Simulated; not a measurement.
**AlBO3: a line through a two-coordinate scan**

The task here is to estimate one member of a computed series from the others.

Program: an electronic-structure code. Level of theory: DFT PBE, scalar-relativistic, plane waves, PAW. These are calculated values, not measurements.

1 further run of the same task is left out (set aside as unsound or not needed).

## Starting point

Symmetry: R-3c, No. 167, trigonal system. The conventional cell has a = 4.505 Å, b = 4.505 Å, c = 13.921 Å, α = 90.00°, β = 90.00°, γ = 120.00°. Around Al (site symmetry -3) lie 6 O at 1.95 Å. B (site symmetry 32) has 3 O at 1.39 Å as nearest neighbours. O (site symmetry 2) is surrounded by 1 B at 1.39 Å and 2 Al at 1.95 Å.

Coordinates:

```cif
data_structure
_symmetry_space_group_name_H-M 'R-3c:H'
_symmetry_Int_Tables_number 167
_cell_length_a 4.5052
_cell_length_b 4.5052
_cell_length_c 13.9212
_cell_angle_alpha 90.000
_cell_angle_beta 90.000
_cell_angle_gamma 120.000
_cell_volume 244.70
loop_
_atom_site_label
_atom_site_type_symbol
_atom_site_symmetry_multiplicity
_atom_site_Wyckoff_symbol
_atom_site_fract_x
_atom_site_fract_y
_atom_site_fract_z
_atom_site_occupancy
Al1 Al 6 b 0.66667 0.33333 0.33333 1
B1 B 6 a 0.00000 0.00000 0.25000 1
O1 O 18 e 0.69229 0.00000 0.25000 1
```

It is the result of an earlier relaxation at this level (volume 8.16 Å³/atom; gap on the mesh: 5.87 eV).

## The scan

The energy is mapped over two homogeneous strains (x along [1 0 0], y along [1 2 0], z along [0 0 1] of the conventional cell).

The axes are (1) engineering shear strain xy: 9 values from −22.0 %; (2) strain +e along x and -e along y: 9 values from −11.00 %.

Nothing else is relaxed (fractional coordinates fixed). Energies count from the relaxed crystal. Points are written as (first, second).

The first run:

Input file input.yaml:

```yaml
crystal:
  lattice:
    - [2.0047941145, 1.4435842113, 4.6404094437]
    - [-2.0047941145, 1.4435842113, 4.6404094437]
    - [0.0, -2.8871684227, 4.6404094436]
  atoms:
    - { symbol: Al, position: [0.5, 0.5, 0.5] }
    - { symbol: Al, position: [0.0, 0.0, 0.0] }
    - { symbol: B, position: [0.75, 0.75, 0.75] }
    - { symbol: B, position: [0.25, 0.25, 0.25] }
    - { symbol: O, position: [0.4422870124, 0.0577129876, 0.75] }
    - { symbol: O, position: [0.75, 0.4422870124, 0.0577129876] }
    - { symbol: O, position: [0.0577129876, 0.75, 0.4422870124] }
    - { symbol: O, position: [0.5577129876, 0.9422870124, 0.25] }
    - { symbol: O, position: [0.25, 0.5577129876, 0.9422870124] }
    - { symbol: O, position: [0.9422870124, 0.25, 0.5577129876] }
basis:
  ecutwfc: 520.0
kpoints:
  mp_grid: { grid: [6, 6, 6] }
hamiltonian:
  xc: pbe
scf:
  occupations: { method: gaussian, width: 0.05 }
output:
  forces: true
  stress: true
  eigenvalues: true
```

Command:

```console
> dft run input.yaml --threads 2 --pin off --max-ram 4096MiB --backend cpu --events-out ev --progress --plain --runs-dir out
```

Steps of the session up to this table: Grid point (0.0 %, −11.00 %); Point (0.0 %, −8.25 %); The run at (0.0 %, −5.50 %); Point (0.0 %, −2.75 %); Point (0.0 %, 2.75 %); Grid point (0.0 %, 5.50 %); The run at (0.0 %, 8.25 %); The run at (0.0 %, 11.00 %).

One of the session's tables, all rows but one given; the rest of the session is left out.

It belongs to the step «The line in numbers». 

| strain +e along x and -e along y (%) | energy (meV/atom) | slope (meV/atom per %) | pressure (GPa) | band gap on the k-mesh (eV) | largest force on an atom (eV/Å) |
| --- | --- | --- | --- | --- | --- |
| −11.00 | 273 | −50 | 12.2 | 5.29 | 6.4 |
| −8.25 | 154 | −37 | 6.7 | 5.52 | 4.2 |
| −5.50 | 68 | −25 | 2.9 | 5.65 | 2.5 |
| −2.75 | 17 | −12 | 0.7 | 5.75 | 1.1 |
| 0.00 | 0 | 0 | 0.0 | 5.87 | 0.0 |
| 2.75 | 18 | 13 | 0.7 | 5.72 | 0.9 |
| 5.50 | 72 | 27 | 2.8 | 5.51 | 1.7 |
| 8.25 | ? | ? | ? | ? | ? |
| 11.00 | 301 | 58 | 11.5 | 4.48 | 2.9 |

**Question.** Estimate the row for strain +e along x and -e along y (%) = 8.25.

Worked estimate for «energy (meV/atom)». A straight line through the neighbours (5.50, 72) and (11.00, 301) gives 72 + (301 − 72) × (8.25 − 5.50) / (11.00 − 5.50) = 186; a parabola fitted to 3 rows on both sides gives 166.

The run gave: energy (meV/atom): 165; slope (meV/atom per %): 41; pressure (GPa): 6.4; band gap on the k-mesh (eV): 5.11; largest force on an atom (eV/Å): 2.3. In «energy (meV/atom)» the line misses by +21 and the parabola by +1.

Energies count from the relaxed crystal. Rows without a step come from runs not printed here or follow by symmetry. Slopes come from the forces (and the stress, where the cell changes), not from differences of energies.

In words: The lowest point of the line is at 0.00 %, 0 meV/atom from the zero. Divided by the reference volume, that is a stiffness of about 900 GPa for this pattern of strain, with the ions clamped. The highest point computed, at 11.00 %, lies 301 meV/atom above the lowest. A rigid map gives upper bounds: relaxing the other coordinates can only lower a point.

Cost: 10 timed runs behind this (inputs of 10 atoms) needed 5.5 s to 6.8 min of wall time each (median 6.1 s), on 2 threads of Arm Neoverse V2. Of these: PBE single point (8 runs), 5.5 to 7.3 s each; PBE cell relaxation, 20 s. This isn't a like-for-like benchmark. The hosts were shared, and the program was a development build.
